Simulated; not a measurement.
Two inputs for NaCaAsO4

This input was run with an electronic-structure code:

```yaml
crystal:
  lattice:
    - [11.633203, 0.0, 0.0]
    - [0.0, 6.747549, 0.0]
    - [0.0, 0.0, 5.317559]
  atoms:
    - { symbol: Na, position: [0.5, 0.0, 0.0] }
    - { symbol: Na, position: [0.0, 0.5, 0.5] }
    - { symbol: Na, position: [0.5, 0.5, 0.0] }
    - { symbol: Na, position: [0.0, 0.0, 0.5] }
    - { symbol: Ca, position: [0.719402, 0.75, 0.505673] }
    - { symbol: Ca, position: [0.219402, 0.75, 0.994327] }
    - { symbol: Ca, position: [0.280598, 0.25, 0.494327] }
    - { symbol: Ca, position: [0.780598, 0.25, 0.005673] }
    - { symbol: As, position: [0.401956, 0.75, 0.43222] }
    - { symbol: As, position: [0.901956, 0.75, 0.06778] }
    - { symbol: As, position: [0.598044, 0.25, 0.56778] }
    - { symbol: As, position: [0.098044, 0.25, 0.93222] }
    - { symbol: O, position: [0.539885, 0.75, 0.314823] }
    - { symbol: O, position: [0.039885, 0.75, 0.185177] }
    - { symbol: O, position: [0.460115, 0.25, 0.685177] }
    - { symbol: O, position: [0.960115, 0.25, 0.814823] }
    - { symbol: O, position: [0.395604, 0.75, 0.754128] }
    - { symbol: O, position: [0.895604, 0.75, 0.745872] }
    - { symbol: O, position: [0.604396, 0.25, 0.245872] }
    - { symbol: O, position: [0.104396, 0.25, 0.254128] }
    - { symbol: O, position: [0.331535, 0.550197, 0.294933] }
    - { symbol: O, position: [0.831535, 0.949803, 0.205067] }
    - { symbol: O, position: [0.668465, 0.050197, 0.705067] }
    - { symbol: O, position: [0.168465, 0.449803, 0.794933] }
    - { symbol: O, position: [0.668465, 0.449803, 0.705067] }
    - { symbol: O, position: [0.168465, 0.050197, 0.794933] }
    - { symbol: O, position: [0.331535, 0.949803, 0.294933] }
    - { symbol: O, position: [0.831535, 0.550197, 0.205067] }
kpoints:
  mp_grid: { grid: [2, 3, 4] }
scf:
  occupations: { method: fermi_dirac, width: 0.02 }
  eigensolver: { kind: davidson }
hamiltonian:
  xc: pbesol
  pseudopotentials: { kind: paw }
output:
  forces: true
  stress: true
  populations: true
  efg:
    quadrupole_moments_barn: { Na: 0.104, Ca: -0.0408, As: 0.311, O: -0.02558 }
    contact_densities: true
```

```sh
dft run input.yaml --threads 1 --pin off --max-ram 2560MiB --backend cpu --events-out ev --progress --plain --runs-dir out
```

It converged. Of its output the block on the nuclei alone is shown, without the SCF iterations, energies, forces and stress (one atom of each set):

```
--- PAW observables at the nuclei: V_zz in 10²¹ V/m², potentials from the cell's mean, atoms counted from 1 ---
  atom   1  Na V_zz =    +0.927946   η = 0.5870   by run symmetry: allowed   C_q = +2.3335 MHz
            electrostatic potential = -978.169355 V   contact ρ = 5876.020007 e/Å³
  atom   5  Ca V_zz =    +2.643440   η = 0.0092   by run symmetry: allowed   C_q = -2.6079 MHz
            electrostatic potential = -2213.026955 V   contact ρ = 41137.690854 e/Å³
  atom   9  As V_zz =    -2.528579   η = 0.8091   by run symmetry: allowed   C_q = -19.0148 MHz
            electrostatic potential = -4509.293819 V   contact ρ = 235015.325272 e/Å³
  atom  13  O  V_zz =   +12.905774   η = 0.0520   by run symmetry: allowed   C_q = -7.9825 MHz
            electrostatic potential = -619.905310 V   contact ρ = 2144.463273 e/Å³
  atom  17  O  V_zz =   +13.564615   η = 0.0698   by run symmetry: allowed   C_q = -8.3900 MHz
            electrostatic potential = -619.727971 V   contact ρ = 2144.716278 e/Å³
  atom  21  O  V_zz =   +12.200200   η = 0.0465   by run symmetry: allowed   C_q = -7.5461 MHz
            electrostatic potential = -619.835226 V   contact ρ = 2144.492325 e/Å³
```

(1) Can these gradients be trusted, and how do they compare with a run on standard settings?

Answers

(1) As results of these settings, within the limits told below. Against the standard input the change is `hamiltonian.xc`: pbe → pbesol; `scf.eigensolver.kind`: not typed → davidson. A site carries the number of its first atom; V_zz in 10²¹ V/m².

```json
{"site": "Na", "atom": "1", "V_zz standard": "0.99", "η standard": "0.59", "V_zz here": "0.93", "η here": "0.59"}
{"site": "Ca", "atom": "5", "V_zz standard": "2.69", "η standard": "0.00", "V_zz here": "2.64", "η here": "0.01"}
{"site": "As", "atom": "9", "V_zz standard": "-2.54", "η standard": "0.79", "V_zz here": "-2.53", "η here": "0.81"}
{"site": "O13", "atom": "13", "V_zz standard": "13.15", "η standard": "0.05", "V_zz here": "12.91", "η here": "0.05"}
{"site": "O17", "atom": "17", "V_zz standard": "13.78", "η standard": "0.07", "V_zz here": "13.56", "η here": "0.07"}
{"site": "O21", "atom": "21", "V_zz standard": "12.43", "η standard": "0.04", "V_zz here": "12.20", "η here": "0.05"}
```

The largest change of V_zz is on O13, from 13.15 to 12.91. In per cent, |V_zz| changes by -6 on Na, -2 on Ca, 0 on As, -2 on O (all sites that start above 0.5). At these positions the changed run has forces up to 0.6 eV/Å, so its atoms aren't at their own equilibrium. Its pressure is -5 GPa, against -1 GPa in the reference run. SCF iterations: 8 and 8.

On the reference run: The largest force is 0.4 eV/Å, so the atoms aren't at the calculated equilibrium and relaxing them would move these values.

Of two timed runs behind this (inputs of 28 atoms), the shorter took 39 s of wall time and the longer 49 s, on one thread of Intel Xeon 6975P-C (Granite Rapids). The hosts were shared, and the program was a development build.
